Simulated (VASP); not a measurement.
HfS2: relaxation of cell and atoms with PW91

HfS2:

```xyz
3
Lattice="3.6397 0.0000 0.0000 -1.8198 3.1520 0.0000 0.0000 0.0000 6.0556" Properties=species:S:1:pos:R:3 pbc="T T T"
Hf    0.0000    0.0000    0.0000
S     0.0000    2.1014    1.4294
S     1.8198    1.0507    4.6262
```

The cell is a database's computed one.

* Program: VASP 6.6.1
* Task: relaxation of cell and atoms
* Functional: PW91
* Potentials or basis: VASP PAW PBE potentials, release 64 (Hf_pv, S)
* Cutoff: 600 eV
* k mesh: 8 × 8 × 5
* Occupations: fermi-dirac, width 0.05 eV
* Spin: no spin polarisation
* Further INCAR settings: ALGO = Normal; EDIFF = 1e-07; IBRION = 2; EDIFFG = -0.01; NSW = 60; ISIF = 3

```json
{
 "Relaxed volume": "25.67 Å³/atom",
 "Relaxed cell": "a = 3.647 Å, b = 3.647 Å, c = 6.685 Å, α = 90.00°, β = 90.00°, γ = 120.00°",
 "Space group after relaxing (to 0.05 Å)": "P-3m1 (No. 164)",
 "Energy gained by relaxing": "6.5 meV/atom",
 "Ionic steps": "16",
 "Pressure after relaxing": "0.0 GPa",
 "Largest force after relaxing": "0.005 eV/Å",
 "Band gap on the k mesh": "1.26 eV, indirect (least direct gap 2.05 eV)"
}
```

Forces in eV/Å, atoms in the order of the input:
```
Hf   0.000  0.000  0.000
S    0.000  0.000 -0.005
S    0.000  0.000  0.005
```

The path:
```tsv
step	energy change (eV)	largest force (eV/Å)	pressure (GPa)	volume (Å³)
1	0.0000	0.1619	1.43	69.47
2	0.0024	0.3088	-1.69	71.57
3	-0.0049	0.0548	-0.02	70.41
4	-0.0060	0.0674	0.02	70.49
5	-0.0075	0.1064	0.17	70.74
6	-0.0084	0.0993	0.15	70.95
7	-0.0109	0.0772	0.13	71.60
8	-0.0146	0.0303	0.12	72.89
9	-0.0174	0.0745	0.21	75.51
10	-0.0183	0.0132	-0.26	76.39
11	-0.0183	0.0228	-0.31	76.48
12	-0.0192	0.0349	-0.14	76.86
13	-0.0193	0.0399	-0.07	77.01
14	-0.0194	0.0054	0.15	76.90
15	-0.0194	0.0087	0.08	76.93
16	-0.0194	0.0046	0.04	77.02
```

Final structure:
```
Hf S
1.0
     3.64740    0.00000    0.00000
    -1.82370    3.15874    0.00000
     0.00000    0.00000    6.68505
Hf S
1 2
Direct
  0.00000 0.00000 0.00000
  0.33333 0.66667 0.21586
  0.66667 0.33333 0.78414
```

Levels at points of the mesh, in eV from the valence-band top:
| k point | band 7 | band 8 | band 9 | band 10 | band 11 | band 12 | band 13 | band 14 | band 15 |
| --- | --- | --- | --- | --- | --- | --- | --- | --- | --- |
| (0.00, 0.00, 0.00) | -2.61 | -2.61 | -0.41 | 0.00 | 0.00 | 2.06 | 2.06 | 2.70 | 5.34 |
| (0.50, 0.00, 0.00) | -2.87 | -2.37 | -2.26 | -1.43 | -1.07 | 1.35 | 4.07 | 4.12 | 6.32 |

Wall time 5 min on 1 thread of AMD EPYC 9R45 (Zen 5), on a shared host, peak memory 0.2 GiB.

Caveat: the PAW data sets were made with another functional, which shifts forces and pressure a little; spin-orbit coupling is left out, which moves the levels of the heavy elements; an odd mesh through Γ misses points on the zone boundary, where band edges often lie; this functional lacks dispersion, which binds the layers, so the pressure and a relaxed spacing across them are unreliable.
